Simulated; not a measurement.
# YSi₂Pd₂: computed DOS

```xyz
5
Lattice="-2.0625 2.0625 4.9210 2.0625 -2.0625 4.9210 2.0625 2.0625 -4.9210" Properties=species:S:1:pos:R:3 pbc="T T T"
Y     0.0000    0.0000    0.0000
Si    0.0000    0.0000    3.6908
Si    0.0000    0.0000    6.1513
Pd    0.0000    2.0625    2.4605
Pd    2.0625    0.0000    2.4605
```

The cell comes from COD entry 1539347, which wasn't checked; take it as a given geometry. Its inner coordinates are ideal values, not refined ones.

Spin polarisation is left out, and whether a magnetic state lies lower isn't shown here.

Computed with an electronic-structure code, DFT, PBE, all-electron LAPW, scalar-relativistic.

Numerical set-up: a Γ-centred 9×9×12 k mesh, Fermi–Dirac smearing of 0.08 eV, basis error target 0.5 meV/atom, no spin polarisation; this mesh doesn't keep the crystal's whole symmetry, which leaves small spurious terms.

States per eV and cell, averaged over 0.4 eV, from -11.0 to 5.2 eV, with energies (bin centres) from the Fermi level; empty bins are left out. The partial columns, the largest 5 alone, are projections on Löwdin-orthogonalised atomic shells (those that the program's projection atoms carry: the occupied ones and, for some elements, an empty d or f shell; other empty shells have no column), summed over atoms of an element. Weights on diffuse s and p shells depend on that basis and aren't pure angular character.

```csv
E (eV),total,Pd 4d,Si 3p,Y 4d,Si 3s,Y 5s
-10.9,0.04,0.00,0.00,0.00,0.02,0.02
-10.5,0.39,0.01,0.02,0.00,0.23,0.12
-10.1,0.76,0.04,0.06,0.02,0.47,0.15
-9.7,1.59,0.16,0.12,0.07,1.05,0.14
-9.3,2.35,0.33,0.14,0.22,1.57,0.04
-8.9,0.44,0.07,0.11,0.03,0.21,0.00
-8.5,1.03,0.22,0.21,0.10,0.48,0.00
-8.1,2.29,0.65,0.35,0.19,1.05,0.01
-7.7,1.12,0.35,0.15,0.05,0.56,0.00
-6.5,0.03,0.02,0.01,0.00,0.00,0.00
-6.1,2.36,1.26,0.87,0.10,0.01,0.06
-5.7,3.75,2.02,1.33,0.14,0.03,0.14
-5.3,5.09,3.55,1.23,0.14,0.02,0.07
-4.9,4.73,3.51,0.98,0.15,0.01,0.03
-4.5,9.51,7.37,1.44,0.36,0.14,0.08
-4.1,5.83,4.41,0.93,0.22,0.11,0.06
-3.7,7.72,6.34,0.83,0.31,0.10,0.04
-3.3,8.09,6.90,0.70,0.24,0.11,0.04
-2.9,5.04,3.64,0.99,0.13,0.12,0.05
-2.5,1.55,0.85,0.47,0.08,0.06,0.03
-2.1,0.99,0.44,0.35,0.08,0.06,0.02
-1.7,2.76,0.81,1.06,0.50,0.18,0.06
-1.3,1.92,0.51,0.75,0.41,0.09,0.04
-0.9,2.66,0.94,0.95,0.53,0.06,0.04
-0.5,3.52,1.25,1.16,0.86,0.07,0.03
-0.1,2.52,0.73,0.79,0.76,0.08,0.03
0.3,1.91,0.44,0.59,0.63,0.08,0.05
0.7,1.68,0.32,0.50,0.63,0.06,0.04
1.1,1.48,0.24,0.41,0.64,0.04,0.02
1.5,0.99,0.13,0.25,0.50,0.02,0.01
1.9,0.97,0.10,0.22,0.51,0.02,0.02
2.3,2.34,0.21,0.42,1.20,0.23,0.03
2.7,2.30,0.16,0.36,1.22,0.24,0.04
3.1,3.35,0.20,0.48,1.89,0.29,0.09
3.5,4.21,0.24,0.61,2.39,0.39,0.16
3.9,4.70,0.25,0.85,2.58,0.35,0.29
4.3,3.54,0.20,0.83,1.60,0.29,0.21
4.7,4.36,0.21,1.32,1.37,0.21,0.32
5.1,3.76,0.13,1.20,1.09,0.17,0.23
```

Question: Where is the centre of the filled Pd 4d states between -14 eV and the top of the filled states?

Answer: -4.00 eV from the Fermi level.

Timing: the run behind this (5 atoms in its input) took 6.6 min of wall time on 2 threads (processor not recorded). The program was a development build.
